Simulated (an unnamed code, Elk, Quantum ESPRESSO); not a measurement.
**Pt: 3 runs at one level of theory**

```
CELL_PARAMETERS angstrom
0.00000 1.96090 1.96090
1.96090 0.00000 1.96090
1.96090 1.96090 0.00000
ATOMIC_POSITIONS crystal
Pt 0.00000 0.00000 0.00000
```

Alike in all runs: task equation of state; functional LDA; k mesh 12 × 12 × 12; occupations fermi-dirac, width 0.05 eV; no spin polarisation; no spin-orbit coupling. LDA stands for any of its common fits.

```tsv
program and potentials	plane-wave cutoff (eV)	notes	equilibrium volume (Å³/atom)	bulk modulus (GPa)
Elk, all-electron APW+lo, large basis	-	-	?	?
unnamed code, all-electron LAPW, scalar-relativistic	-	-	14.77	305.7
Quantum ESPRESSO, PseudoDojo 0.4.1 SR LDA standard	1034	-	14.74	307.0
```

**Question.** Estimate from the other rows what the run with Elk, all-electron APW+lo, large basis gave.

**Answer.** Equilibrium volume 14.77 Å³/atom; bulk modulus 305.8 GPa. The other rows, which needn't bracket it: equilibrium volume 14.74 to 14.77; bulk modulus 305.7 to 307.0.

Hardware: 3 runs behind this, on 1 to 4 threads of various Arm Neoverse processors. The unnamed code was a development build. The version of Quantum ESPRESSO was 7.5.
